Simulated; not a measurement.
A plane-wave DFT run (scalar-relativistic PAW potentials unless the input names others): input and command.

```yaml
crystal:
  lattice:
    - [0.0, 2.0035500278, 2.0035500278]
    - [2.0035500278, 0.0, 2.0035500278]
    - [2.0035500278, 2.0035500278, 0.0]
  atoms:
    - { symbol: Li, position: [0.0, 0.0, 0.0] }
    - { symbol: H, position: [0.5, 0.5, 0.5] }
basis:
  ecutwfc: 420
kpoints:
  mp_grid: { grid: [10, 10, 10] }
hamiltonian:
  xc: pbe
scf:
  occupations: { method: gaussian, width: 0.02 }
  max_iter: 2
output:
  forces: true
  eigenvalues: true
  stress: true
```

```bash
dft run input.yaml --threads 1 --pin off --max-ram 2560MiB --backend cpu --events-out ev --progress --plain --runs-dir out
```

Abridged log:
```
Pseudopotentials: kind: paw
Pseudopotential: Li, paw, valence charge 3, recommended cutoff 420 eV (normal)
Pseudopotential: H, paw, valence charge 1, recommended cutoff 420 eV (normal)
Functional definition: PBE
Crystal: 2 atoms, lattice volume = 16.085 Å³
Basis set: ecut = 420 eV, 331 PW (Γ), exchange–correlation on 40×40×40 points (8 copies of the dense FFT grid, shifted against one another)
Bands: 6, of which v1, the nominal top of the filled ones, is band 2 counted from 1 (1 counted from 0)
Symmetry: 48 space group operations
Space group: Fm-3m (ITA 225), of the structure as read, at distance tolerance 2.5e-5 Å
k-points: 47 of 1000
Initial density: superposition of atomic densities (neutral atoms: chi_scale 0, normalization atom), corrected by the library's trained network
Initial wavefunctions: pseudopotential atomic-orbital guess
Functional: x = pbe(κ = 0.804, μ = 0.21951497), c = pbe(β = 0.06672455)
SCF iter   1: F=—  HF=-221.391680 eV  |F-HF|=—  |Δ(HF+E_count)|=         —  Δρ=9.57e-4  dr2=6.93e-5  ethr=1.77e-3  ⟨swp⟩=2.9  Hψ=3776  notcnv=0
SCF iter   2: F=—  HF=-221.391714 eV  |F-HF|=—  |Δ(HF+E_count)|=   3.43e-5  Δρ=4.06e-4  dr2=1.10e-5  ethr=1.73e-6  ⟨swp⟩=1.8  Hψ=1218  notcnv=0
```

**Question.** What should be changed?

**Answer.** The fault is too few SCF iterations (scf.max_iter: not typed → 2, the first being the value of the sound run). Setting it back cures it. The log, from which this was withheld above, says: «Error: did not converge after 2 iterations: dr2 = 1.10e-5 (threshold 1.00e-7), under the density mixer `msr1`, which `scf.mixing.algorithm: auto` chose by the deck's other keys (type `scf.mixing.algorithm: msr1` to keep it); raise `scf.max_iter`, which need not help a stalled SCF, or adjust the mixing (`scf.mixing`) or, under a smearing, its width (`scf.occupations.width` …» The run stopped without converging. A reference run on usual settings, whose relaxation ended at this geometry, converged, and the end of its own relaxation has pressure 0.00 GPa, largest force 0.000 eV/Å, gap on the mesh 2.98 eV.

Time: 0.41 s on 1 thread of Arm Neoverse V1, with other jobs on the host, peak memory 0.21 GiB.